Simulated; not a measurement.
The system is ZrSiS.

```
Zr S Si
1.0
     3.54400    0.00000    0.00000
     0.00000    3.54400    0.00000
     0.00000    0.00000    8.05500
Zr S Si
2 2 2
Direct
  0.50000 0.00000 0.72750
  0.00000 0.50000 0.27250
  0.50000 0.00000 0.37800
  0.00000 0.50000 0.62200
  0.50000 0.50000 0.00000
  0.00000 0.00000 0.00000
```

Base run:

| Property | Result |
| --- | --- |
| Program | unnamed code |
| Functional | PBEsol |
| Potentials or basis | built-in PAW |
| Cutoff | 420 eV (not typed: the program's choice for these potentials) |
| k mesh | 6 × 6 × 3 |
| Occupations | fermi-dirac, width 0.05 eV |
| Spin | spin-orbit coupling, no magnetisation |

Its results: pressure -2.4 GPa; largest force 0.248 eV/Å.

**Question.** The run is repeated on the same cell with these changes: functional from PBEsol to LDA. What comes out?

**Answer.** Pressure -5.0 GPa; largest force 0.241 eV/Å.

LDA binds more tightly than PBEsol, so the same cell stands under less pressure.

Caveats: the PAW data sets come from PBE, with cores solved anew for the run's functional, which leaves a small shift of forces and pressure.

Wall times with 6 atoms in the input: LDA band structure with spin-orbit coupling, 48 s; PBEsol band structure with spin-orbit coupling, 51 s. They ran on 2 threads of Intel Xeon 6975P-C (Granite Rapids). The times give a sense of scale, and aren't a controlled comparison. The hosts were shared, so the times are rough. The program was a development build.
